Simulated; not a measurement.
Runs of the program on Fe. The typed cell holds 1 atom: a = 2.482 Å, b = 2.514 Å, c = 2.525 Å, α = 60.17°, β = 60.18°, γ = 58.97°. This isn't the form of Fe at room conditions, which is bcc.

```csv
level,cutoff (eV),gap on the mesh (eV),pressure (GPa),moment (μB)
BLYP,420,none,(a),1.28
LDA,420,none,-29.0,1.08
PBEsol,420,none,-18.6,1.28
r2SCAN,500,none,20.8,2.74
```

Alike in all rows: task projected density of states; potentials or basis built-in PAW; spin collinear, ferromagnetic start; cell sheared at random, sigma 0.01, atoms nudged by 0.01 Å; k mesh 7 × 7 × 7; smearing fermi-dirac 0.05 eV; the mesh is coarse, so values aren't converged.

**Question.** Estimate the missing entries.

**Answer.** (a) 1.0.

Caveats: all runs use coarse meshes; the PAW data sets come from PBE, with cores solved anew for the run's functional, which leaves a small shift of forces and pressure; the density of states is complete only up to the lowest level of the last band computed; the potentials were made for another functional, which shifts forces and pressure (some runs); the pressure on the cell as given is tens of GPa (some runs); the magnetic or orbital state may not be the lowest (some runs).

A k mesh can miss the band edges.

A gap of «none» marks a metal or a gap under the smearing width.

Not every run made on this cell is shown here.

Run times: 4 timed runs behind this took 16 to 19 s of wall time each, on 2 threads of Arm Neoverse V1. Launch command: `dft run input.yaml --threads 2 --pin off --max-ram 5632MiB --backend cpu --events-out ev --progress --plain --runs-dir out`. The hosts were shared with other jobs. The program was a development build.
